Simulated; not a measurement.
One relaxed cell of ZrPbO3 at several levels

A database entry relaxed whole under r2SCAN at zero pressure (Amm2, No. 38):

```
CELL_PARAMETERS angstrom
4.13311 0.00000 0.00000
0.00000 2.94711 3.01194
0.00000 -2.94711 3.01194
ATOMIC_POSITIONS crystal
Zr 0.50000 0.50707 0.50707
Pb 0.00000 0.94809 0.94809
O 0.50000 0.56209 0.03066
O 0.50000 0.03066 0.56209
O 0.00000 0.55909 0.55909
```

Its volume is 14.68 Å³ an atom, +2.2 % against the entry's 14.36, a cell as deposited in COD (1992).

Single points on this cell with plane-wave PAW DFT (r2SCAN 500 eV, hybrids 420 eV; fermi-dirac occupations of width 0.020 eV; no moments): r2SCAN on a 8×8×8 Γ-centred mesh; r2SCAN with spin-orbit coupling on a 2×2×2 Γ-centred mesh; HSE06 on a 4×4×4 Γ-centred mesh; PBE0 on a 4×4×4 Γ-centred mesh.

Task: What does each level give for gap and charges?

Result: The runs give:

| level | gap (eV), or kind | pressure (GPa) | Bader charge of Zr (e) | Bader charge of Pb (e) | Bader charge of O (e) |
| --- | --- | --- | --- | --- | --- |
| r2SCAN | 3.12 | 0.0 | +2.66 | +1.38 | -1.34 |
| r2SCAN with spin-orbit coupling | 2.81 | 0.6 | +2.68 | +1.35 | -1.34 |
| HSE06 | 3.70 | -1.2 | +2.70 | +1.41 | -1.37 |
| PBE0 | 4.37 | -1.2 | +2.71 | +1.41 | -1.37 |

Under r2SCAN the gap is 3.12 eV, over mesh and band path. HSE06 moves it by +0.57 eV and PBE0 by +1.25 eV; PBE0 keeps its exact exchange at long range, which widens the gap over HSE06's by 0.68 eV on their common mesh. Spin-orbit coupling moves the r2SCAN gap by -0.31 eV, which the hybrid values lack. The charge on Zr goes from +2.66 to +2.70 e under HSE06.

Caveats: the relaxation kept the start's symmetry; HSE06 is read on its mesh and at the zone's corners, PBE0 on its mesh alone; hybrid pressures are good to a few tenths of a GPa; pressure is positive in compression.

Timing: 5 timed runs behind this (inputs of 5 atoms) took 44 s to 1.8 min of wall time each (median 55 s), on 2 threads of Intel Xeon Platinum 8488C (Sapphire Rapids). Launch command: `dft run input.yaml --threads 2 --pin off --max-ram 5632MiB --backend cpu --events-out ev --progress --plain --runs-dir out`. The hosts were shared, and the program was a development build.
